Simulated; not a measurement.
How much do the gradients of Na₂La₂Ti₃O₁₀ depend on the method?

Cell: a COD entry, its atoms then relaxed with PBE in this cell.

```cif
data_Na2La2Ti3O10
_symmetry_space_group_name_H-M 'I4/mmm'
_symmetry_Int_Tables_number 139
_cell_length_a 3.8353
_cell_length_b 3.8353
_cell_length_c 28.5737
_cell_angle_alpha 90.000
_cell_angle_beta 90.000
_cell_angle_gamma 90.000
loop_
_atom_site_label
_atom_site_type_symbol
_atom_site_symmetry_multiplicity
_atom_site_Wyckoff_symbol
_atom_site_fract_x
_atom_site_fract_y
_atom_site_fract_z
Na Na 4 e 0.0000 0.0000 0.2888
La La 4 e 0.0000 0.0000 0.4245
Ti5 Ti 2 a 0.0000 0.0000 0.0000
Ti6 Ti 4 e 0.0000 0.0000 0.1490
O8 O 4 c 0.0000 0.5000 0.0000
O10 O 4 e 0.0000 0.0000 0.0677
O12 O 8 g 0.0000 0.5000 0.1342
O16 O 4 e 0.0000 0.0000 0.2099
```

One atom of each set is listed; the run and its k-mesh use a cell of 17 atoms with edges of 14.54, 14.54, 14.54 Å.

First run. Method: Kohn–Sham DFT, PBE, plane waves and PAW, scalar-relativistic, 420 eV cutoff, Γ-centred 9×9×9 k-points, Fermi–Dirac smearing 0.02 eV.

| site | V_zz (10²¹ V/m²) | η |
| --- | --- | --- |
| Na | -0.81 | 0.00 |
| La | 2.62 | 0.00 |
| Ti5 | -0.64 | 0.00 |
| Ti6 | -1.25 | 0.00 |
| O8 | -0.48 | 0.62 |
| O10 | -0.91 | 0.00 |
| O12 | 1.54 | 0.91 |
| O16 | -2.72 | 0.00 |

Second run. The same atoms and settings, except that the functional is r2SCAN and the cutoff is 500 eV.

Question: What does the second run give?

Answer: 

```tsv
site	V_zz	η	change of V_zz
Na	-0.81	0.00	0.00
La	2.43	0.00	-0.19
Ti5	-0.69	0.00	-0.05
Ti6	-0.98	0.00	+0.27
O8	0.21	0.81	–
O10	-0.72	0.00	+0.19
O12	1.63	0.77	+0.09
O16	-2.56	0.00	+0.16
```

The largest change of V_zz along a kept axis is on Ti6, from -1.25 to -0.98. In per cent, |V_zz| changes by 0 on Na, -7 on La, -21 to +8 on Ti, -20 to +6 on O (all sites that start above 0.5). On O8 the largest principal value lies along another axis in the second run, so the two V_zz can't be compared directly.

Without spin–orbit coupling (the program notes it for La) the gradients can shift by some per cent, and by up to a factor of two, as the program warns.
For the second run: The largest force is 0.3 eV/Å, so the atoms aren't at the calculated equilibrium and relaxing them would move these values.

Of two timed runs behind this (inputs of 17 atoms), the shorter needed 4.1 min of wall time and the longer 17 min, on one thread of Arm Neoverse V1. Launch command: `dft run input.yaml --threads 1 --pin off --max-ram 3072MiB --backend cpu --events-out ev --progress --plain --runs-dir out`. The hosts were shared, so the times are rough. The program was a development build.
